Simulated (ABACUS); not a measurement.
Crystal: PbO (Litharge).

```xyz
4
Lattice="3.9900 0.0000 0.0000 0.0000 3.9900 0.0000 0.0000 0.0000 5.0100" Properties=species:S:1:pos:R:3 pbc="T T T"
Pb    1.9950    0.0000    3.8076
Pb    0.0000    1.9950    1.2024
O     1.9950    1.9950    0.0000
O     0.0000    0.0000    0.0000
```

Base run:

| Quantity | Value |
| --- | --- |
| Program | ABACUS 3.10.1 |
| Functional | PBEsol |
| Potentials or basis | PseudoDojo NC SR 0.4.1 PBEsol standard |
| Cutoff | 1143 eV |
| Density cutoff | 4572 eV |
| Basis | plane waves |
| k mesh | 7 × 7 × 6 |
| Occupations | fermi-dirac, width 0.05 eV |
| Spin | no spin polarisation |

Its results: band gap on the k mesh 1.35 eV, indirect (least direct gap 2.28 eV); pressure -0.4 GPa; largest force 0.248 eV/Å.

Q: After a change of settings the same cell gave: band gap on the k mesh 1.08 eV, indirect (least direct gap 2.01 eV); pressure -0.2 GPa; largest force 0.226 eV/Å. Which change was it?
A. potentials or basis from PseudoDojo NC SR 0.4.1 PBEsol standard to SG15 ONCV 1.2 PBE
B. functional from PBEsol to LDA; potentials or basis from PseudoDojo NC SR 0.4.1 PBEsol standard to SG15 ONCV 1.2 PBE
C. potentials or basis from PseudoDojo NC SR 0.4.1 PBEsol standard to PseudoDojo NC SR 0.4.1 PBE standard; k mesh from 7 × 7 × 6 to 6 × 6 × 5

A: C.

Caveats: spin-orbit coupling is left out, which as a rule narrows the gap of such compounds by several tenths of an eV; an odd mesh through Γ misses points on the zone boundary, where band edges often lie; the potentials were made for another functional, which shifts forces and pressure (some runs).

Not every run made on this cell is shown here.

Wall time of the runs with 4 atoms in the input: PBEsol band structure, 19 s; PBEsol single point (2 runs), 18 to 22 s each; LDA single point, 20 s. They ran on 4 MPI ranks of AMD EPYC 9R45 (Zen 5) or Intel Xeon 6975P-C (Granite Rapids). Each time covers all that its run computed. The hosts were shared, so the times are rough.
